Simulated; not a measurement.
Input for the program (plane-wave DFT, PAW):

```yaml
crystal:
  lattice:
    - [1.7095507263, 0.9870095719, 6.5308662]
    - [-1.7095507263, 0.9870095719, 6.5308662]
    - [0.0, -1.974019144, 6.5308662]
  atoms:
    - { symbol: Zr, position: [0.0, 0.0, 0.0] }
    - { symbol: Cl, position: [0.579, 0.579, 0.579] }
    - { symbol: Cl, position: [0.754, 0.754, 0.754] }
basis:
  ecutwfc: 420
kpoints:
  mp_grid: { grid: [9, 9, 9] }
hamiltonian:
  xc: lda
scf:
  occupations: { method: gaussian, width: 0.02 }
output:
  forces: true
  stress: true
  eigenvalues: true
```

It can be run as
```bash
dft run input.yaml --threads 1 --pin off --backend cpu --events-out ev --progress --plain --runs-dir out  # memory cap (--max-ram) not shown
```

All numbers below come from DFT LDA, scalar-relativistic, plane waves, PAW.

Part of what the program printed, abridged:

```
Pseudopotentials: kind: paw
Pseudopotential: Zr, paw, valence charge 12, recommended cutoff 420 eV (normal)
Pseudopotential: Cl, paw, valence charge 7, recommended cutoff 420 eV (normal)
Functional definition: SPW92
Crystal: 3 atoms, lattice volume = 66.119 Å³
Basis set: ecut = 420 eV, 1293 PW (Γ), FFT grids on a1−a3, a2−a3, a3
Bands: 17, of which v1, the nominal top of the filled ones, is band 13 counted from 1 (12 counted from 0)
Symmetry: 6 space group operations
Space group: R3m (ITA 160), of the structure as read, at distance tolerance 4.0e-5 Å
k-points: 85 of 729 (time reversal used)
Initial density: superposition of atomic densities (neutral atoms: chi_scale 0, normalization atom), corrected by the library's trained network
Initial wavefunctions: pseudopotential atomic-orbital guess
Functional: x = slater, c = lda
SCF iter   1: F=—  HF=-6170.924376 eV  |F-HF|=—  |Δ(HF+E_count)|=         —  Δρ=8.83e-3  dr2=8.41e-2  ethr=1.77e-3  ⟨swp⟩=5.8  Hψ=7790  notcnv=0
SCF iter   2: F=—  HF=-6170.925242 eV  |F-HF|=—  |Δ(HF+E_count)|=   8.66e-4  Δρ=6.20e-3  dr2=8.41e-2  ethr=3.23e-4  ⟨swp⟩=3.1  Hψ=3194  notcnv=0
SCF iter   3: F=—  HF=-6170.906696 eV  |F-HF|=—  |Δ(HF+E_count)|=   1.85e-2  Δρ=2.78e-3  dr2=2.17e-3  ethr=3.23e-4  ⟨swp⟩=2.0  Hψ=2335  notcnv=0
SCF iter   4: F=—  HF=-6170.906550 eV  |F-HF|=—  |Δ(HF+E_count)|=   1.46e-4  Δρ=5.90e-4  dr2=1.49e-4  ethr=8.36e-6  ⟨swp⟩=1.6  Hψ=2423  notcnv=0
SCF iter   5: F=—  HF=-6170.906523 eV  |F-HF|=—  |Δ(HF+E_count)|=   2.72e-5  Δρ=9.89e-5  dr2=3.36e-6  ethr=5.74e-7  ⟨swp⟩=2.0  Hψ=1983  notcnv=0
SCF iter   6: F=—  HF=-6170.906523 eV  |F-HF|=—  |Δ(HF+E_count)|=   5.40e-7  Δρ=2.20e-5  dr2=4.18e-7  ethr=1.29e-8  ⟨swp⟩=2.0  Hψ=2550  notcnv=0
SCF iter   7: F=-6170.906523 eV  HF=-6170.906523 eV  |F-HF|=5.96e-8  |Δ(HF+E_count)|=   1.01e-7  Δρ=7.80e-6  dr2=7.00e-8  ethr=3.85e-10  ⟨swp⟩=5.5  Hψ=6502  notcnv=0
SCF 1 converged in 7 iterations: F = -6170.906523 eV  dr2 = 7.00e-8
SCF converged after 7 iterations
Free energy (F): -6170.906523 eV
Harris-Foulkes:  -6170.906523 eV  (|F-HF|=5.96e-8)
Internal energy: -6170.906523 eV  (E = F + TS)
E sigma→0 (E₀):  -6170.906523 eV
Fermi energy:    9.278773 eV
--- Per-component energies (eV) ---
  E_band       = -170.321769
  E_kinetic    = 656.261040
  E_local      = -1497.131420  (includes V_loc(G=0)·N_el)
  E_nonlocal   = 144.055759
  E_hartree    = 520.082856
  E_xc         = -372.674467
  E_vxc        = -434.031285  (∫ρ·V_xc dr)
  E_paw        = -4099.451211  (= ΣΔE_a)
  E_vpaw       = -79.642936  (= ΣTr[D̂ρ^β])
  E_aug_tail   = 0.000222  (compensation charges beyond the density's cutoff)
  E_ewald      = -1522.800687
  E_core_change = 0.751384  (= ΣΔE_core)
  E_smearing   =  0.000000  (= −TS)
--- Forces (eV/Å), atoms counted from 1 ---
  atom   1  Zr     0.00000000     0.00000000    -0.05011547
  atom   2  Cl     0.00000000     0.00000000     0.61531518
  atom   3  Cl     0.00000000     0.00000000    -0.56570230
--- Stress (GPa, compression-positive) ---
       -6.035428       0.000000       0.000000
        0.000000      -6.035428       0.000000
        0.000000       0.000000      -5.711040
  P = ⅓ Tr σ = -5.9273 GPa (-59.273 kbar)
--- Band table (eV; the first three rows and the last of 85) ---
  k-point 0: bands = ["-40.5995", "-18.9126", "-18.4473", "-18.4473", "-8.8443", "-8.0576", "1.3776", "4.4030", "4.4030", "4.4981", "4.5913", "4.5913", "8.1649", "10.0558", "10.0558", "10.7685", "10.7685"]
  k-point 1: bands = ["-40.5941", "-18.8969", "-18.5078", "-18.4598", "-8.7468", "-8.0446", "1.5317", "3.9637", "4.1578", "4.4093", "4.4583", "4.5463", "8.2257", "9.8508", "10.1974", "10.7739", "10.9429"]
  k-point 2: bands = ["-40.5804", "-18.8571", "-18.6573", "-18.4915", "-8.4945", "-8.0102", "1.8932", "3.0832", "3.4711", "4.1223", "4.3461", "4.4446", "8.1237", "9.8921", "10.6553", "10.9261", "11.3067"]
  k-point 84: bands = ["-40.5941", "-18.8974", "-18.5077", "-18.4598", "-8.5816", "-8.2381", "2.3155", "3.1271", "3.9278", "4.3556", "4.4462", "4.5180", "8.4634", "10.0301", "10.1420", "10.6716", "10.9824"]
```

The calculation finished and met its thresholds.

 The cell holds layers, and where no dispersion correction was added their binding is poorly described.

The LDA single point behind this (3 atoms in its input) took 10 s (wall time) on one thread (processor not recorded). The program was a development build.
